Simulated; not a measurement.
**Calculated quadrupolar parameters for Sr3Ti2O7 at a changed volume**

The cell is a COD entry, relaxed with PBE at fixed cell and then changed (volume scaled by 0.96, ions relaxed).

Space group I4/mmm (No. 139); a = 3.8463, c = 20.1243 Å.

| site | Wyckoff | site symmetry | x | y | z |
| --- | --- | --- | --- | --- | --- |
| Sr1 | 2b | 4/mmm | 0.0000 | 0.0000 | 0.5000 |
| Sr2 | 4e | 4mm | 0.0000 | 0.0000 | 0.3148 |
| Ti | 4e | 4mm | 0.0000 | 0.0000 | 0.0980 |
| O6 | 2a | 4/mmm | 0.0000 | 0.0000 | 0.0000 |
| O7 | 4e | 4mm | 0.0000 | 0.0000 | 0.1951 |
| O9 | 8g | 2mm. | 0.0000 | 0.5000 | 0.0963 |

One atom of each set is listed; the run and its k-mesh use a cell of 12 atoms with edges of 10.42, 10.42, 10.42 Å.

Method: Kohn–Sham DFT, PBE, plane waves and PAW, scalar-relativistic, 420 eV cutoff, Γ-centred 11×11×11 k-points, Fermi–Dirac smearing 0.02 eV.

C_Q = eQV_zz/h, which is 24.18 MHz for Q = 1 b and V_zz = 10²¹ V/m²; η = (V_xx − V_yy)/V_zz.

Sr-87: I = 9/2, Q = 305.0 mb; ⁴⁹Ti: I = 7/2, Q = 247.0 mb; O-17: I = 5/2, Q = -25.58 mb. Q values from Pyykkö, Mol. Phys. 116, 1328 (2018).

```tsv
site	atoms	first shell	V_zz (10²¹ V/m²)	η	C_Q (MHz)
Sr1	1	12 O at 2.72–2.73 Å	1.39	0.00	10.3
Sr2	2	9 O at 2.41–2.73 Å	-5.52	0.00	-40.7
Ti	2	6 O at 1.92–1.97 Å	0.61	0.00	3.62
O6	1	2 Ti at 1.97 Å, angle 180°; also 4 Sr at 2.72 Å	1.38	0.00	-0.853
O7	2	1 Ti at 1.95 Å, 1 Sr at 2.41 Å; also 4 Sr at 2.73 Å	-0.90	0.00	0.554
O9	4	2 Ti at 1.92 Å, angle 178°; also 4 Sr at 2.63–2.73 Å	0.82	0.51	-0.506
```

An axis of threefold or higher order runs through Sr1, Sr2, Ti, O6 and O7, so V_zz lies along it and η is zero. At O9 V_zz points along the line of its two bonds (within 1°).

Without spin–orbit coupling (the program notes it for Sr) the gradients can shift by some per cent, and by up to a factor of two, as the program warns. At this changed cell the PBE pressure is 10 GPa.

The relaxation (4 steps) took 81 s of wall time (5.3 min of CPU time) and 1.3 GiB at its peak, on 4 threads of Arm Neoverse V1 (aarch64; 8 cores open to the job, memory cap 8.0 GiB, no GPU), a shared host with a load of 0.8 a core.
